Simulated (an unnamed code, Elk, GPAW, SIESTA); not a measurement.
Nb: 4 runs at one level of theory

```
Nb
1.0
     0.00000    2.11500    2.11500
     2.11500    0.00000    2.11500
     2.11500    2.11500    0.00000
Nb
1
Direct
  0.00000 0.00000 0.00000
```

This isn't the form of Nb at room conditions, which is bcc.

Alike in all runs: task equation of state; functional PBEsol; k mesh 11 × 11 × 11; occupations fermi-dirac, width 0.05 eV; no spin polarisation; no spin-orbit coupling.

```tsv
program and potentials	plane-wave cutoff (eV)	notes	equilibrium volume (Å³/atom)	bulk modulus (GPa)
SIESTA, files PseudoDojo sr-pbesol-0.4.1-standard, DZP (energy shift 0.003 Ry; two zetas on semicore shells)	-	atomic basis	18.25	179.7
unnamed code, all-electron LAPW, scalar-relativistic	-	-	18.08	177.7
GPAW, PAW data sets generated for this functional	600	-	?	?
Elk, all-electron APW+lo, large basis	-	-	18.08	177.5
```

Task: Estimate from the other rows what the run with GPAW, PAW data sets generated for this functional gave.

Result: Equilibrium volume 18.01 Å³/atom; bulk modulus 177.4 GPa. The other rows, which needn't bracket it: equilibrium volume 18.08 to 18.25; bulk modulus 177.5 to 179.7.
